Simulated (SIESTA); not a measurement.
Input of a SIESTA 5.4.2 run:

The input TiSeS.fdf:

```
SystemName                      TiSeS
SystemLabel                     TiSeS
NumberOfSpecies                 3
NumberOfAtoms                   3
%block ChemicalSpeciesLabel
  1  34 Se
  2  22 Ti
  3  16 S
%endblock ChemicalSpeciesLabel

LatticeConstant                 1.0 Ang
%block LatticeVectors
     3.4882679803     0.0000000000     0.0000000000
    -1.7441339901     3.0209286861     0.0000000000
     0.0000000000     0.0000000000     6.1818937500
%endblock LatticeVectors
AtomicCoordinatesFormat         Fractional
%block AtomicCoordinatesAndAtomicSpecies
     0.6666666667     0.3333333333     0.2432106800  1  Se
     0.3333333333     0.6666666667     0.9859768000  2  Ti
     0.0000000000     0.0000000000     0.7708135100  3  S
%endblock AtomicCoordinatesAndAtomicSpecies

%block kgrid.MonkhorstPack
    9   0   0  0.0
    0   9   0  0.0
    0   0   5  0.0
%endblock kgrid.MonkhorstPack
XC.Functional                   GGA
XC.Authors                      PBEsol
PAO.BasisSize                   DZ
PAO.EnergyShift                 0.003 Ry
Mesh.Cutoff                     800 Ry
OccupationFunction              FD
ElectronicTemperature           0.05 eV
MaxSCFIterations                120
SCF.MustConverge                false
SCF.Mixer.Method                Pulay
SCF.Mixer.Weight                0.25
SCF.Mixer.History               8
SCF.DM.Tolerance                5.0e-05
SCF.H.Tolerance                 1.0e-03 eV
WriteForces                     true
Charge.Mulliken                 end
BandLinesScale                  ReciprocalLatticeVectors
%block BandLines
    1    0.000000   0.000000   0.000000  \Gamma
   12    0.500000   0.000000   0.000000  M
    7    0.333333   0.333333   0.000000  K
   13    0.000000   0.000000   0.000000  \Gamma
    6    0.000000   0.000000   0.500000  A
   12    0.500000   0.000000   0.500000  L
    7    0.333333   0.333333   0.500000  H
   13    0.000000   0.000000   0.500000  A
    1    0.500000   0.000000   0.500000  L
    6    0.500000   0.000000   0.000000  M
    1    0.333333   0.333333   0.000000  K
    6    0.333333   0.333333   0.500000  H
%endblock BandLines
%block PAO.Basis
  Se 3
  n=4 0 2
    5.129 0.000
  n=4 1 2
    6.708 0.000
  n=3 2 2
    2.662 0.000
  Ti 4
  n=3 0 2
    3.151 0.000
  n=4 0 2
    8.703 0.000
  n=3 1 2
    3.568 0.000
  n=3 2 2
    6.267 0.000
%endblock PAO.Basis
```

Potentials or basis: PseudoDojo 0.4 standard (PBEsol files), DZ (energy shift 0.003 Ry; two zetas on semicore shells).

Launch:

```console
$ siesta < TiSeS.fdf > TiSeS.out 2>&1
```

Predict the largest force.

0.403 eV/Å.

What does it give for the band gap on the k mesh?

None (metal or under the smearing width).

Forces on the atoms (eV/Å):
```
Se   0.000  0.000  0.403
Ti   0.000  0.000 -0.298
S    0.000  0.000 -0.104
```

Caveat: the basis has no polarisation orbitals; the basis of atomic orbitals isn't converged, which shifts pressures, moduli and gaps.

The PBEsol band structure behind this (3 atoms in its input) took 49 s (wall time) on one thread of Intel Xeon Platinum 8259CL (Skylake/Cascade Lake). The host was shared, so the time is rough.
